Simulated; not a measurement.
PtPb, one cell by several methods

```
Pt Pb
1.0
     4.31375    0.00000    0.00000
    -2.15688    3.73582    0.00000
     0.00000    0.00000    5.45600
Pt Pb
2 2
Cartesian
  0.0000 2.4905 1.3640
  2.1569 1.2453 4.0920
  0.0000 0.0000 0.0000
  0.0000 0.0000 2.7280
```

Atoms are numbered in the order listed.

The cell comes from COD entry 1522617, which wasn't checked; take it as a given geometry. It is an old determination, and later ones may differ. The listed cell was then made from it by scaling, straining or moving an atom.

Spin–orbit coupling is left out, though it moves levels of the heavy atoms by tenths of an eV or more.

Levels of theory: DFT, PBE, PAW with the program's default frozen-core files, scalar-relativistic; DFT, PBE, all-electron PAW with datasets made for the crystal, scalar-relativistic; DFT, PBE, all-electron LAPW, scalar-relativistic.

For PAW: a Γ-centred 10×10×7 k mesh, Fermi–Dirac smearing of 0.05 eV, cutoff 420 eV, no spin polarisation. The crystal-made all-electron datasets (AE datasets) take a cutoff of 260 eV at this cell. LAPW targets a basis error of 0.5 meV/atom. The runs share mesh, smearing and spin set-up. Plane-wave (PAW) pressures include the program's estimate of the Pulay term.

Stress and pressure are positive in compression.

The change that made this cell: x and y strained by +1.5 %, z held.

Spin–orbit coupling is left out, which moves gradients at and beside heavy atoms by some per cent and at worst by a factor of two.

In a metal, gradients converge slowly with the k mesh: the values move by tens of per cent from one mesh to another, at times in sign, so only the comparison on one mesh counts.

```tsv
quantity	PAW	AE datasets	LAPW
pressure (GPa)	11.85	11.86	11.86
stress xx (GPa)	2.91	2.94	2.94
stress zz (GPa)	29.74	29.71	29.70
field gradient Vzz at Pt1 (10²¹ V/m²)	1.71	?	–
field gradient Vzz at Pb3 (10²¹ V/m²)	?	?	–
```

Question: What belongs in the row "field gradient Vzz at Pt1 (10²¹ V/m²)", column "AE datasets"?

Answer: 1.78.

Question: Fill in "AE datasets" for the row "field gradient Vzz at Pb3 (10²¹ V/m²)".

Answer: 7.41.

Question: Fill in "PAW" for the row "field gradient Vzz at Pb3 (10²¹ V/m²)".

Answer: 6.99.

Cost: 3 timed runs behind this (inputs of 4 atoms) took 11 s to 2.8 min of wall time each, on one thread of Intel Xeon at 2.7 GHz. Launch command: `dft run input.yaml --threads 1 --pin off --max-ram 4096MiB --backend cpu --events-out ev --progress --plain --runs-dir out`. The hosts were shared, and the program was a development build.
